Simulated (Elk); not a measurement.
**Cu: changing the volume of the cell**

Space group I4/mmm (No. 139). a = 2.886 Å, b = 2.886 Å, c = 2.752 Å, α = 90.00°, β = 90.00°, γ = 90.00°
```
atom  site  symmetry       x       y       z
  Cu    2a     4/mmm  0.0000  0.0000  0.0000
```

This isn't the form of Cu at room conditions, which is fcc.

Kept alike: task band structure; functional PBEsol; k mesh 13 × 13 × 13; occupations fermi-dirac, width 0.05 eV; no spin polarisation. Program: Elk, all-electron APW+lo. The mesh is that of the run's cell of 1 atom. No spin-orbit coupling.

| volume of cell, f (times the cell shown) | free energy over the lowest row (meV/atom) |
| --- | --- |
| 0.85 | 156.86 |
| 0.9 | 56.33 |
| 0.95 | 8.49 |
| 1 | 0.00 |
| 1.05 | 19.86 |
| 1.1 | 60.20 |

The cell shown is the unstrained one; x, y and z are its Cartesian axes; atoms keep their fractions. For a metal such a mesh leaves the last digits unconverged.

Q: What does the volume of the cell change here?

A: The free energy is lowest at 1, and 156.86 meV an atom higher at 0.85.

Time and hardware: 6 timed runs behind this (PBEsol band structure) took 24 to 30 s of wall time each (median 29 s), on 2 threads of Arm Neoverse V2. Launch command: `OMP_NUM_THREADS=2 elk`. The hosts were shared with other jobs.
